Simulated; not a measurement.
## P2O5, one structure, two calculations

Cell: a Materials Project structure (computed, not necessarily an observed phase), taken as it stands.

Space group R3c:H (No. 161); a = 10.2256, c = 13.4243 Å, γ = 120.00°.

```csv
site,Wyckoff,site symmetry,x,y,z
P1,18b,1,0.1841,0.6835,0.6275
P3,6a,3.,0.0000,0.0000,0.6316
O9,18b,1,0.9833,0.1312,0.5791
O10,18b,1,0.1322,0.1473,0.4282
O13,6a,3.,0.0000,0.0000,0.7384
O14,18b,1,0.0593,0.6974,0.5920
```

One atom of each set is listed; the run and its k-mesh use a cell of 28 atoms with edges of 7.41, 7.41, 7.41 Å.

First run. Computed with an electronic-structure code: DFT, PBE, plane waves and PAW, scalar-relativistic, 420 eV cutoff, Γ-centred 4×4×4 k-points, Fermi–Dirac smearing 0.02 eV.

```json
{"site": "P1", "V_zz (10²¹ V/m²)": "-8.37", "η": "0.01"}
{"site": "P3", "V_zz (10²¹ V/m²)": "-8.38", "η": "0.00"}
{"site": "O9", "V_zz (10²¹ V/m²)": "12.76", "η": "0.62"}
{"site": "O10", "V_zz (10²¹ V/m²)": "12.78", "η": "0.63"}
{"site": "O13", "V_zz (10²¹ V/m²)": "7.01", "η": "0.00"}
{"site": "O14", "V_zz (10²¹ V/m²)": "7.01", "η": "0.03"}
```

Second run. The same atoms and settings, except that the functional is r2SCAN and the cutoff is 500 eV.

**Question.** What does the second run give?

**Answer.** 

```tsv
site	V_zz	η	change of V_zz
P1	-8.96	0.01	-0.59
P3	-8.99	0.00	-0.61
O9	13.05	0.63	+0.29
O10	13.07	0.64	+0.29
O13	7.06	0.00	+0.05
O14	7.08	0.03	+0.07
```

The largest change of V_zz is on P3, from -8.38 to -8.99. In per cent, |V_zz| changes by +7 on P, +1 to +2 on O (all sites that start above 0.5).

For the first run: At this cell the PBE pressure is 7 GPa, so with PBE the cell would grow if it were relaxed. The entry's cell may itself be off. The largest force is 1.1 eV/Å, so the atoms aren't at the calculated equilibrium and relaxing them would move these values.
For the second run: The largest force is 0.3 eV/Å, so the atoms aren't at the calculated equilibrium and relaxing them would move these values.

Timing: of two timed runs behind this (inputs of 28 atoms), the shorter took 87 s of wall time and the longer 2.7 min, on one thread of Arm Neoverse V2. Launch command: `dft run input.yaml --threads 1 --pin off --max-ram 2560MiB --backend cpu --events-out ev --progress --plain --runs-dir out`. The hosts were shared with other jobs. The program was a development build.
